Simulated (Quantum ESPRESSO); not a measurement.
# IrPt (R-3m) in Quantum ESPRESSO: reference runs

Aim: a first look at IrPt with PBEsol, on the cell as given and on a disturbed one.

Program: Quantum ESPRESSO 7.5. These are calculated values, not measurements. Logs are shortened: lines on timing, memory, paths and dates and some standing lists are left out, and cuts for length are marked.

## 1. The crystal as given

The structure is trigonal, space group R-3m (No. 166). Conventional cell: a = 2.785 Å, b = 2.785 Å, c = 13.499 Å, α = 90.00°, β = 90.00°, γ = 120.00°. Around Pt (site symmetry -3m) lie 6 Ir at 2.77 Å and 6 Pt at 2.78 Å. Ir (site symmetry -3m) is surrounded by 6 Pt at 2.77 Å and 6 Ir at 2.78 Å.

The cell comes from a database or a generator and needn't be the stable form of this composition.

## 2. Single point, PBEsol

pw.in reads:

```
&CONTROL
  calculation = 'scf'
  prefix = 'pwscf'
  outdir = './tmp'
  pseudo_dir = './pseudo'
  tprnfor = .true.
  tstress = .true.
  disk_io = 'low'
/
&SYSTEM
  ibrav = 0
  celldm(1) = 8
  nat = 2
  ntyp = 2
  ecutwfc = 45
  ecutrho = 360
  nbnd = 23
  occupations = 'smearing'
  smearing = 'fd'
  degauss = 0.00367493
/
&ELECTRONS
  conv_thr = 4d-10
  electron_maxstep = 120
  mixing_beta = 0.5
/
ATOMIC_SPECIES
Pt   195.0840 pt_pbesol_v1.4.uspp.F.UPF
Ir   192.2170 ir_pbesol_v1.2.uspp.F.UPF
CELL_PARAMETERS alat
  0.3289127141652   0.1898978440578   1.0628993534655
 -0.3289127141652   0.1898978440578   1.0628993534655
  0.0000000000000  -0.3797956881392   1.0628993534655
ATOMIC_POSITIONS crystal
Pt     0.5000000000    0.5000000000    0.5000000000
Ir     0.0000000000    0.0000000000    0.0000000000
K_POINTS automatic
11 11 11 0 0 0
```

pp_density.in reads:

```
&INPUTPP
  prefix = 'pwscf'
  outdir = './tmp'
  filplot = 'density.dat'
  plot_num = 0
/
&PLOT
  nfile = 1
  filepp(1) = 'density.dat'
  iflag = 3
  output_format = 6
  fileout = 'density.cube'
/
```

pp_potential.in reads:

```
&INPUTPP
  prefix = 'pwscf'
  outdir = './tmp'
  filplot = 'potential.dat'
  plot_num = 11
/
&PLOT
  nfile = 1
  filepp(1) = 'potential.dat'
  iflag = 3
  output_format = 6
  fileout = 'potential.cube'
/
```

Potentials or basis: GBRV 1.5 PBEsol.

Launch:

```console
> OMP_NUM_THREADS=1 mpirun -n 2 pw.x -nk 2 -in pw.in > pw.out
> OMP_NUM_THREADS=1 mpirun -n 1 pp.x -in pp_density.in > pp_density.out
> OMP_NUM_THREADS=1 mpirun -n 1 pp.x -in pp_potential.in > pp_potential.out
```

pw.out:

```text
This program is part of the open-source Quantum ESPRESSO suite
     for quantum simulation of materials; please cite
         "P. Giannozzi et al., J. Phys.:Condens. Matter 21 395502 (2009);
         "P. Giannozzi et al., J. Phys.:Condens. Matter 29 465901 (2017);
         "P. Giannozzi et al., J. Chem. Phys. 152 154105 (2020);
     in publications or presentations arising from this work. More details at

     Message from routine setup:
     using ibrav=0 with symmetry is DISCOURAGED, use correct ibrav instead

     K-points division:     npool     =       2
     Subspace diagonalization in iterative solution of the eigenvalue problem:
     a serial algorithm will be used

     G-vector sticks info
     --------------------
     sticks:   dense  smooth     PW     G-vecs:    dense   smooth      PW
     Sum        1303     655    227                23517     8341    1749

     Using Slab Decomposition

     bravais-lattice index     =            0
     lattice parameter (alat)  =       8.0000  a.u.
     unit-cell volume          =     203.9455 (a.u.)^3
     number of atoms/cell      =            2
     number of atomic types    =            2
     number of electrons       =        31.00
     number of Kohn-Sham states=           23
     kinetic-energy cutoff     =      45.0000  Ry
     charge density cutoff     =     360.0000  Ry
     scf convergence threshold =      4.0E-10
     mixing beta               =       0.5000
     number of iterations used =            8  plain     mixing
     Exchange-correlation= SLA  PW   PSX  PSC
                           (   1   4  10   8   0   0   0)

     celldm(1)=   8.000000  celldm(2)=   0.000000  celldm(3)=   0.000000
     celldm(4)=   0.000000  celldm(5)=   0.000000  celldm(6)=   0.000000

     crystal axes: (cart. coord. in units of alat)
               a(1) = (   0.328913   0.189898   1.062899 )
               a(2) = (  -0.328913   0.189898   1.062899 )
               a(3) = (   0.000000  -0.379796   1.062899 )

     reciprocal axes: (cart. coord. in units 2 pi/alat)
               b(1) = (  1.520160  0.877665  0.313608 )
               b(2) = ( -1.520160  0.877665  0.313608 )
               b(3) = (  0.000000 -1.755330  0.313608 )

     PseudoPot. # 1 for Pt read from file:
     pt_pbesol_v1.4.uspp.F.UPF
     Pseudo is Ultrasoft + core correction, Zval = 16.0
     Generated by new atomic code, or converted to UPF format
     Using radial grid of  985 points,  6 beta functions with:
                l(1) =   0
                l(2) =   0
                l(3) =   1
                l(4) =   1
                l(5) =   2
                l(6) =   2
     Q(r) pseudized with  8 coefficients,  rinner =    1.300   1.300   1.300
                                                       1.300   1.300

     PseudoPot. # 2 for Ir read from file:
     ir_pbesol_v1.2.uspp.F.UPF
     Pseudo is Ultrasoft + core correction, Zval = 15.0
     Generated by new atomic code, or converted to UPF format
     Using radial grid of  983 points,  7 beta functions with:
                l(1) =   0
                l(2) =   0
                l(3) =   1
                l(4) =   1
                l(5) =   1
                l(6) =   2
                l(7) =   2
     Q(r) pseudized with  8 coefficients,  rinner =    1.400   1.400   1.400
                                                       1.400   1.400

     atomic species   valence    mass     pseudopotential
     Pt               16.00   195.08400     Pt( 1.00)
     Ir               15.00   192.21700     Ir( 1.00)

     12 Sym. Ops., with inversion, found

   Cartesian axes

     site n.     atom                  positions (alat units)
         1        Pt     tau(   1) = (   0.0000000  -0.0000000   1.5943490  )
         2        Ir     tau(   2) = (   0.0000000   0.0000000   0.0000000  )

     number of k points=   146  Fermi-Dirac smearing, width (Ry)=  0.0037

     Number of k-points >= 100: set verbosity='high' to print them.

     Dense  grid:    23517 G-vectors     FFT dimensions: (  60,  60,  60)

     Smooth grid:     8341 G-vectors     FFT dimensions: (  40,  40,  40)

     Initial potential from superposition of free atoms

     starting charge      30.0000, renormalised to      31.0000

     negative rho (up, down):  5.606E-01 0.000E+00
     Starting wfcs are   24 randomized atomic wfcs

     Self-consistent Calculation

     iteration #  1     ecut=    45.00 Ry     beta= 0.50
     Davidson diagonalization with overlap
     ethr =  1.00E-02,  avg # of iterations =  4.9

     negative rho (up, down):  5.036E-01 0.000E+00

     total energy              =    -391.81423315 Ry
     estimated scf accuracy    <       1.65294947 Ry

     iteration #  2     ecut=    45.00 Ry     beta= 0.50
     Davidson diagonalization with overlap
     ethr =  5.33E-03,  avg # of iterations =  2.0

     negative rho (up, down):  4.916E-01 0.000E+00

     total energy              =    -391.79702653 Ry
     estimated scf accuracy    <       1.25297936 Ry

     iteration #  3     ecut=    45.00 Ry     beta= 0.50
     Davidson diagonalization with overlap
     ethr =  4.04E-03,  avg # of iterations =  1.8

     negative rho (up, down):  4.952E-01 0.000E+00

     total energy              =    -391.93220454 Ry
     estimated scf accuracy    <       2.71138494 Ry

     iteration #  4     ecut=    45.00 Ry     beta= 0.50
     Davidson diagonalization with overlap
     ethr =  4.04E-03,  avg # of iterations =  1.0

     negative rho (up, down):  4.928E-01 0.000E+00

     total energy              =    -392.19809155 Ry
     estimated scf accuracy    <       0.03363929 Ry

     iteration #  5     ecut=    45.00 Ry     beta= 0.50
     Davidson diagonalization with overlap
     ethr =  1.09E-04,  avg # of iterations =  3.8

     negative rho (up, down):  4.906E-01 0.000E+00

     total energy              =    -392.20041704 Ry
     estimated scf accuracy    <       0.00087767 Ry

     iteration #  6     ecut=    45.00 Ry     beta= 0.50
     Davidson diagonalization with overlap
     ethr =  2.83E-06,  avg # of iterations =  6.9

     negative rho (up, down):  4.908E-01 0.000E+00

     total energy              =    -392.20050668 Ry
     estimated scf accuracy    <       0.00002974 Ry

     iteration #  7     ecut=    45.00 Ry     beta= 0.50
     Davidson diagonalization with overlap
     ethr =  9.59E-08,  avg # of iterations =  1.7

     negative rho (up, down):  4.908E-01 0.000E+00

     total energy              =    -392.20051026 Ry
     estimated scf accuracy    <       0.00000254 Ry

     iteration #  8     ecut=    45.00 Ry     beta= 0.50
     Davidson diagonalization with overlap
     ethr =  8.20E-09,  avg # of iterations =  1.3

     negative rho (up, down):  4.908E-01 0.000E+00

     total energy              =    -392.20051049 Ry
     estimated scf accuracy    <       0.00000073 Ry

     iteration #  9     ecut=    45.00 Ry     beta= 0.50
     Davidson diagonalization with overlap
     ethr =  2.35E-09,  avg # of iterations =  1.0

     negative rho (up, down):  4.908E-01 0.000E+00

     total energy              =    -392.20051059 Ry
     estimated scf accuracy    <       0.00000018 Ry

     iteration # 10     ecut=    45.00 Ry     beta= 0.50
     Davidson diagonalization with overlap
     ethr =  5.72E-10,  avg # of iterations =  1.1

     negative rho (up, down):  4.909E-01 0.000E+00

     total energy              =    -392.20051061 Ry
     estimated scf accuracy    <          5.5E-10 Ry

     iteration # 11     ecut=    45.00 Ry     beta= 0.50
     Davidson diagonalization with overlap
     ethr =  1.76E-12,  avg # of iterations =  4.3

     negative rho (up, down):  4.909E-01 0.000E+00

     total energy              =    -392.20051061 Ry
     estimated scf accuracy    <          4.8E-10 Ry

     iteration # 12     ecut=    45.00 Ry     beta= 0.50
     Davidson diagonalization with overlap
     ethr =  1.55E-12,  avg # of iterations =  1.0

     negative rho (up, down):  4.909E-01 0.000E+00

     End of self-consistent calculation

     Number of k-points >= 100: set verbosity='high' to print the bands.

     the Fermi energy is    22.5908 ev

!    total energy              =    -392.20051061 Ry
     estimated scf accuracy    <          9.2E-13 Ry
     smearing contrib. (-TS)   =      -0.00203698 Ry
     internal energy E=F+TS    =    -392.19847362 Ry

     The total energy is F=E-TS. E is the sum of the following terms:
     one-electron contribution =     -31.65442031 Ry
     hartree contribution      =      43.39507827 Ry
     xc contribution           =    -106.76740118 Ry
     ewald contribution        =    -297.17173040 Ry

     convergence has been achieved in  12 iterations

     negative rho (up, down):  4.909E-01 0.000E+00

     Forces acting on atoms (cartesian axes, Ry/au):

     atom    1 type  1   force =     0.00000000    0.00000000    0.00000000
     atom    2 type  2   force =     0.00000000    0.00000000    0.00000000

     Total force =     0.000000     Total SCF correction =     0.000000

     Computing stress (Cartesian axis) and pressure

     negative rho (up, down):  4.909E-01 0.000E+00
          total   stress  (Ry/bohr**3)                   (kbar)     P=     -123.74
  -0.00087201  -0.00000000   0.00000000         -128.28       -0.00        0.00
   0.00000000  -0.00087201  -0.00000000            0.00     -128.28       -0.00
   0.00000000  -0.00000000  -0.00077952            0.00       -0.00     -114.67

=------------------------------------------------------------------------------=
   JOB DONE.
=------------------------------------------------------------------------------=
```

Wall time 79 s (2 MPI ranks of Arm Neoverse V1, shared host); peak memory 0.32 GiB.

Results:

```yaml
Free_energy: -5336.1598 eV
Pressure: -12.4 GPa
Band_gap_on_the_k_mesh: none (metal or under the smearing width)
```

(Part 1 of 2 ends here.)
